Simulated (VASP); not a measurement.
# AgBr in VASP 6.6.1, single-point calculation

INCAR

```
SIGMA = 0.02
ISYM = 1
LASPH = .TRUE.
LMAXMIX = 4
NBANDS = 16
LDAUU = 8.0 0
ISIF = 2
LDAU = .TRUE.
GGA = PE
PREC = Low
NSW = 0
IBRION = -1
EDIFF = 1E-7
ISMEAR = -1
ENCUT = 520
LDAUL = 2 -1
LWAVE = .FALSE.
LREAL = .FALSE.
LDAUTYPE = 2
LDAUJ = 0 0
LCHARG = .FALSE.
NELM = 72
```

KPOINTS

```
KPOINTS created by Atomic Simulation Environment
0
Gamma
8 8 8
0 0 0
```

POSCAR

```
Ag Br
 1.0000000000000000
     0.0000000000000000    2.8693309254999999    2.8927623000999998
     2.8693309254999999    0.0000000000000000    2.8927623000999998
     2.8693309254999999    2.8693309254999999    0.0000000000000000
 Ag  Br
   1   1
Cartesian
  0.0000000000000000  0.0000000000000000  0.0000000000000000
  2.8693309254999999  2.8693309254999999  2.8927623000999998
```

The recommended PBE PAW datasets give the neutral cell 18 valence electrons.

Command

```
mpirun -np 1 vasp_std
```

OSZICAR

```
N       E                     dE             d eps       ncg     rms          rms(c)
DAV:   1     0.103716466192E+03    0.10372E+03   -0.85556E+03  1928   0.994E+02
DAV:   2     0.379821901637E+00   -0.10334E+03   -0.97276E+02  2368   0.221E+02
DAV:   3    -0.322757859235E+01   -0.36074E+01   -0.35998E+01  2208   0.428E+01
DAV:   4    -0.324685278776E+01   -0.19274E-01   -0.19273E-01  2488   0.344E+00
DAV:   5    -0.324704570137E+01   -0.19291E-03   -0.19291E-03  2280   0.324E-01    0.591E+00
DAV:   6    -0.325105463310E+01   -0.40089E-02   -0.54234E-02  2256   0.264E+00    0.381E+00
DAV:   7    -0.327776548792E+01   -0.26711E-01   -0.57700E-02  1992   0.215E+00    0.709E-01
DAV:   8    -0.327952227598E+01   -0.17568E-02   -0.44699E-03  2400   0.544E-01    0.163E-01
DAV:   9    -0.327977365486E+01   -0.25138E-03   -0.38206E-04  2360   0.136E-01    0.445E-02
DAV:  10    -0.327983033679E+01   -0.56682E-04   -0.37028E-05  2376   0.518E-02    0.277E-02
DAV:  11    -0.327984589768E+01   -0.15561E-04   -0.18800E-05  2224   0.308E-02    0.231E-03
DAV:  12    -0.327984622137E+01   -0.32369E-06   -0.37607E-07  2528   0.499E-03    0.143E-03
DAV:  13    -0.327984632459E+01   -0.10322E-06   -0.12915E-07  1952   0.280E-03    0.267E-04
DAV:  14    -0.327984634172E+01   -0.17130E-07   -0.94750E-09  1504   0.866E-04
   1 F= -.32798463E+01 E0= -.32798463E+01  d E =-.238633E-12
```

From OUTCAR

```
k-points           NKPTS =     59   k-points in BZ     NKDIM =     59   number of bands    NBANDS=     16

   NELECT =      18.0000    total number of electrons

   dimension x,y,z NGX =    24 NGY =   24 NGZ =   24
   dimension x,y,z NGXF=    24 NGYF=   24 NGZF=   24

  energy-cutoff  :      520.00
  volume of cell :       47.63
      direct lattice vectors                 reciprocal lattice vectors
     0.000000000  2.869330925  2.892762300    -0.174256652  0.174256652  0.172845173
     2.869330925  0.000000000  2.892762300     0.174256652 -0.174256652  0.172845173
     2.869330925  2.869330925  0.000000000     0.174256652  0.174256652 -0.172845173

 k-points in reciprocal lattice and weights: KPOINTS created by Atomic Simulation Env
   0.00000000  0.00000000  0.00000000       0.002
   0.12500000 -0.00000000  0.00000000       0.016
   0.25000000 -0.00000000  0.00000000       0.016
   0.37500000 -0.00000000  0.00000000       0.016
   0.50000000 -0.00000000  0.00000000       0.008
   0.12500000  0.12500000  0.00000000       0.004
   0.25000000  0.12500000  0.00000000       0.016
   0.37500000  0.12500000  0.00000000       0.016
   ...

 E-fermi :   2.9842

 k-point     1 :       0.0000    0.0000    0.0000
  band No.  band energies     occupation
      1     -11.5611      2.00000
      2      -2.3412      2.00000
      3      -2.3322      2.00000
      4      -2.2011      2.00000
      5      -2.1883      2.00000
      6      -2.1882      2.00000
      7       1.5556      2.00000
      8       1.5556      2.00000
      9       1.5795      2.00000
     10       4.3701      0.00000
     11      12.8881      0.00000
     12      12.9245      0.00000
     13      12.9245      0.00000
     14      14.7264      0.00000
     15      15.3975      0.00000
     16      15.5871      0.00000

 k-point     2 :       0.1250   -0.0000    0.0000
  band No.  band energies     occupation
      1     -11.5029      2.00000
      2      -2.4294      2.00000
      3      -2.4166      2.00000
      4      -2.2259      2.00000
      5      -2.1736      2.00000
      6      -2.1665      2.00000
      7       0.9343      2.00000
      8       1.6996      2.00000
      9       1.7069      2.00000
     10       5.1729      0.00000
     11      11.8540      0.00000
     12      12.7376      0.00000
     13      12.7974      0.00000
     14      14.1215      0.00000
     15      14.1924      0.00000
     16      14.9552      0.00000

 k-point     3 :       0.2500   -0.0000    0.0000
  band No.  band energies     occupation
      1     -11.3565      2.00000
      2      -2.6342      2.00000
      3      -2.6152      2.00000
      4      -2.3561      2.00000
      5      -2.1034      2.00000
      6      -2.0991      2.00000
      7       0.0476      2.00000
      8       2.0196      2.00000
      9       2.0331      2.00000
     10       6.4879      0.00000
     11      10.6568      0.00000
     12      11.6807      0.00000
     13      11.7715      0.00000
     14      14.4855      0.00000
     15      14.4999      0.00000
     16      14.5925      0.00000

 ...

  Total        0.4146144      0.4146144      0.3298580      0.0000000      0.0000000     -0.0000000
  in kB       13.9460409     13.9460409     11.0951613      0.0000000      0.0000000     -0.0000000
  external PRESSURE =      12.9957477 kB  Pullay stress =       0.0000000 kB

 POSITION                                       TOTAL-FORCE (eV/Angst)
 -----------------------------------------------------------------------------------
      0.00000      0.00000      0.00000         0.000000      0.000000      0.000000
      2.86933      2.86933      2.89276         0.000000      0.000000     -0.000000
 -----------------------------------------------------------------------------------
    total drift:                                0.000000     -0.000000      0.000000

  FREE ENERGIE OF THE ION-ELECTRON SYSTEM (eV)
  ---------------------------------------------------
  free  energy   TOTEN  =        -3.2798463417 eV

  energy  without entropy=       -3.2798463417  energy(sigma->0) =       -3.27984634
```

It converged. Results: gap between bands v and c on the k mesh 1.88 eV; least direct gap on the k mesh 2.79 eV; pressure 1.3 GPa. Band v is the last that the valence electrons fill when counted band by band, and c is the next.

On sound settings PBE gives a gap of 0.65 eV on its mesh and a pressure of 1.9 GPa for the intended cell.

The run took about 14 s on one core of a shared host (Intel Xeon Platinum 8488C) and held 0.15 GiB at most.
